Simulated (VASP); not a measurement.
# CoO (R-3m) in VASP: further runs, part 2 of 2

VASP 6.6.1. Earlier steps stand in the parts before.

**5. Electric field gradients, PBEsol+U, collinear spin, antiferromagnetic start**

INCAR

```
  ALGO = Normal
  EDIFF = 1E-8
  ENCUT = 520
  GGA = PS
  ISIF = 2
  ISMEAR = 0
  ISPIN = 2
  LASPH = True
  LCHARG = False
  LDAU = True
  LDAUJ = 0 0
  LDAUL = 2 -1
  LDAUPRINT = 1
  LDAUTYPE = 2
  LDAUU = 6.2 0
  LEFG = True
  LMAXMIX = 4
  LORBIT = 11
  LREAL = False
  LWAVE = False
  MAGMOM = 2 -2 0 0
  NELM = 100
  PREC = Accurate
  SIGMA = 0.01
```

KPOINTS

```
k-points
0
Gamma
  6 9 11
```

POSCAR

```
CoO
5.1802
    0.000000000000      0.335579030462      0.942020349098
   -0.581239930698      0.000000000000      0.000000000000
    0.000000000000     -0.335579030462      0.471010174549
Co O
2 2
Direct
    0.0000000000      0.0000000000      0.0000000000
    0.5000000000      0.5000000000      0.0000000000
    0.5000000000      0.0000000000      0.5000000000
    0.0000000000      0.5000000000      0.5000000000
```

Potentials or basis: VASP PAW PBE potentials, release 64 (Co, O).

Run with:

```sh
$ cat potpaw_PBE.64/Co/POTCAR potpaw_PBE.64/O/POTCAR > POTCAR
$ mpirun -np 1 vasp_std > vasp.out
```

OUTCAR:

```text
EDIFF = 1E-8
   ENCUT = 520
   GGA = PS
   ISIF = 2
   ISMEAR = 0
   ISPIN = 2
   LASPH = True
   LORBIT = 11
   LREAL = False
   NELM = 100
   PREC = Accurate

 ion  position               nearest neighbor table
   1  0.000  0.000  0.000-   4 2.12   4 2.12   4 2.12   4 2.12   3 2.12   3 2.12   2 3.00   2 3.00
                             2 3.00   2 3.00   2 3.01   2 3.01   2 3.01   2 3.01
   2  0.500  0.500  0.000-   3 2.12   3 2.12   3 2.12   3 2.12   4 2.12   4 2.12   1 3.00   1 3.00
                             1 3.00   1 3.00   1 3.01   1 3.01   1 3.01   1 3.01
   3  0.500  0.000  0.500-   2 2.12   2 2.12   2 2.12   2 2.12   1 2.12   1 2.12
   4  0.000  0.500  0.500-   1 2.12   1 2.12   1 2.12   1 2.12   2 2.12   2 2.12

  LATTYP: Found a simple monoclinic cell.
 ALAT       =     2.9958573687
 B/A-ratio  =     1.0050341917
 C/A-ratio  =     1.4177777423
 COS(beta)  =    -0.0071193998

  Lattice vectors:

 A1 = (   0.0000000000,  -1.7383664936,   2.4399269062)
 A2 = (   3.0109390890,   0.0000000000,   0.0000000000)
 A3 = (   0.0000000000,   3.4767329872,   2.4399269062)

Analysis of symmetry for initial positions (statically):
=====================================================================
 Subroutine PRICEL returns following result:

  LATTYP: Found a trigonal (rhomboedric) cell.
 ALAT       =     2.9958573687
 COS(alpha) =     0.4949531368
[... 12 lines left out ...]
 Subroutine GETGRP returns: Found  4 space group operations
 (whereof  4 operations were pure point group operations)
 out of a pool of  4 trial point group operations.

The static configuration has the point symmetry C_2h.

Analysis of symmetry for dynamics (positions and initial velocities):
=====================================================================
[... 319 lines left out ...]

 VOLUME and BASIS-vectors are now :
 -----------------------------------------------------------------------------
  energy-cutoff  :      520.00
  volume of cell :       38.31
      direct lattice vectors                 reciprocal lattice vectors
     0.000000000  1.738366494  4.879853812     0.000000000  0.191750896  0.136616114
    -3.010939089  0.000000000  0.000000000    -0.332122295  0.000000000  0.000000000
     0.000000000 -1.738366494  2.439926906     0.000000000 -0.383501793  0.136616114

 POSITION                                       TOTAL-FORCE (eV/Angst)
 -----------------------------------------------------------------------------------
      0.00000      0.00000      0.00000         0.000000      0.000000      0.000000
     -1.50547      0.86918      2.43993        -0.000000     -0.000000      0.000000
      0.00000      0.00000      3.65989         0.000000      0.000000     -0.000000
     -1.50547     -0.86918      1.21996         0.000000      0.000000      0.000000

  FREE ENERGIE OF THE ION-ELECTRON SYSTEM (eV)
  ---------------------------------------------------
  free  energy   TOTEN  =       -24.3369730775 eV

  energy  without entropy=      -24.3369730775  energy(sigma->0) =      -24.33697308

 Electric field gradients (V/A^2)
---------------------------------------------------------------------
 ion       V_xx      V_yy      V_zz      V_xy      V_xz      V_yz
---------------------------------------------------------------------
   1     138.232  -136.968    -1.264    -0.000    -0.000  -197.147
   2     138.232  -136.968    -1.264     0.000    -0.000  -197.147
   3      10.294    -8.328    -1.966     0.000    -0.000   -13.197
   4      10.294    -8.328    -1.966    -0.000    -0.000   -13.197
---------------------------------------------------------------------

 Electric field gradients after diagonalization (V/A^2)
 (convention: |V_zz| > |V_xx| > |V_yy|)
----------------------------------------------------------------------
 ion       V_xx      V_yy      V_zz     asymmetry (V_yy - V_xx)/ V_zz
----------------------------------------------------------------------
   1     139.381   138.232  -277.613       0.004
   2     139.381   138.232  -277.613       0.004
   3      10.294     8.428   -18.722       0.100
   4      10.294     8.428   -18.722       0.100
----------------------------------------------------------------------

           NMR quadrupolar parameters

 Cq : quadrupolar parameter    Cq=e*Q*V_zz/h
 eta: asymmetry parameters     (V_yy - V_xx)/ V_zz
 Q  : nuclear electric quadrupole moment in mb (millibarn)
----------------------------------------------------------------------
 ion       Cq(MHz)       eta       Q (mb)
----------------------------------------------------------------------
   1      -0.671       0.004       1.000
   2      -0.671       0.004       1.000
   3      -0.045       0.100       1.000
   4      -0.045       0.100       1.000
----------------------------------------------------------------------

 total charge

# of ion       s       p       d       tot
------------------------------------------
    1        0.312   0.385   7.158   7.856
    2        0.312   0.385   7.158   7.856
    3        1.543   3.460   0.000   5.003
    4        1.543   3.460   0.000   5.003
--------------------------------------------------
tot          3.711   7.689  14.317  25.716

 magnetization (x)

# of ion       s       p       d       tot
------------------------------------------
    1        0.024   0.022   2.793   2.838
    2       -0.024  -0.022  -2.793  -2.838
    3       -0.007  -0.072   0.000  -0.078
    4        0.007   0.072   0.000   0.078
--------------------------------------------------
tot          0.000   0.000   0.000   0.000
```

OSZICAR:

```text
N       E                     dE             d eps       ncg     rms          rms(c)
DAV:   1     0.255699788586E+03    0.25570E+03   -0.14811E+04 12992   0.195E+03
DAV:   2     0.113014461828E+02   -0.24440E+03   -0.23055E+03 13348   0.390E+02
DAV:   3    -0.211259935945E+02   -0.32427E+02   -0.30976E+02 14711   0.165E+02
[... 23 lines left out ...]
DAV:  27    -0.243369726370E+02   -0.19485E-06   -0.47947E-07 16655   0.969E-03    0.111E-03
DAV:  28    -0.243369728471E+02   -0.21011E-06   -0.65224E-07 20711   0.135E-02    0.656E-04
DAV:  29    -0.243369730189E+02   -0.17184E-06   -0.23595E-06 21237   0.202E-02    0.401E-04
DAV:  30    -0.243369730659E+02   -0.46952E-07   -0.76812E-07 20506   0.131E-02    0.491E-04
DAV:  31    -0.243369730756E+02   -0.97384E-08   -0.56753E-07 15748   0.736E-03    0.388E-04
DAV:  32    -0.243369730775E+02   -0.18781E-08   -0.27040E-08 11410   0.244E-03
   1 F= -.24336973E+02 E0= -.24336973E+02  d E =-.869017E-15  mag=     0.0000
```

stdout:

```text
POSCAR found type information on POSCAR CoO
 POSCAR found :  2 types and       4 ions
 scaLAPACK will be used
 -----------------------------------------------------------------------------
|                                                                             |
|                                                                             |
|     You enforced a specific xc type in the INCAR file but a different       |
|     I HOPE YOU KNOW WHAT YOU ARE DOING!                                     |
|                                                                             |
 -----------------------------------------------------------------------------

 LDA part: xc-table for (Slater+PW92), standard interpolation
 POSCAR, INCAR and KPOINTS ok, starting setup
 FFT: planning ... GRIDC
 FFT: planning ... GRID_SOFT
 FFT: planning ... GRID
 WAVECAR not read
 entering main loop
ion   1

ion   2

ion   3

ion   4
```

It took 6 min on 1 thread of AMD EPYC 9R45 (Zen 5), shared host; peak memory 0.28 GiB.

Results:

```yaml
Free_energy: -24.3370 eV
Pressure: -3.5 GPa
Band_gap_on_the_k_mesh: 1.63 eV
Net_moment: 0.00 μB per cell
Site_moments: Co +2.84, -2.84; O -0.08, +0.08 μB
Valence_electrons_inside_the_program's_atomic_spheres: Co 7.86; O 5.00
```

Electric field gradients, principal values (V/Å²):
| atom | Vxx | Vyy | Vzz |
| --- | --- | --- | --- |
| 1 Co | 138.232 | 139.381 | -277.613 |
| 2 Co | 138.232 | 139.381 | -277.613 |
| 3 O | 8.428 | 10.294 | -18.722 |
| 4 O | 8.428 | 10.294 | -18.722 |

Eigenvalues of the final occupation matrices:
```csv
site,spin,trace,eigenvalues
site 1 d,1,4.99,0.98 0.98 0.98 1.03 1.03
site 1 d,2,2.19,0.03 0.10 0.12 0.97 0.97
site 2 d,1,2.19,0.03 0.10 0.12 0.97 0.97
site 2 d,2,4.99,0.98 0.98 0.98 1.03 1.03
```

Caveat: the PAW data sets were made with another functional, which shifts forces and pressure a little; an odd mesh through Γ misses points on the zone boundary, where band edges often lie.
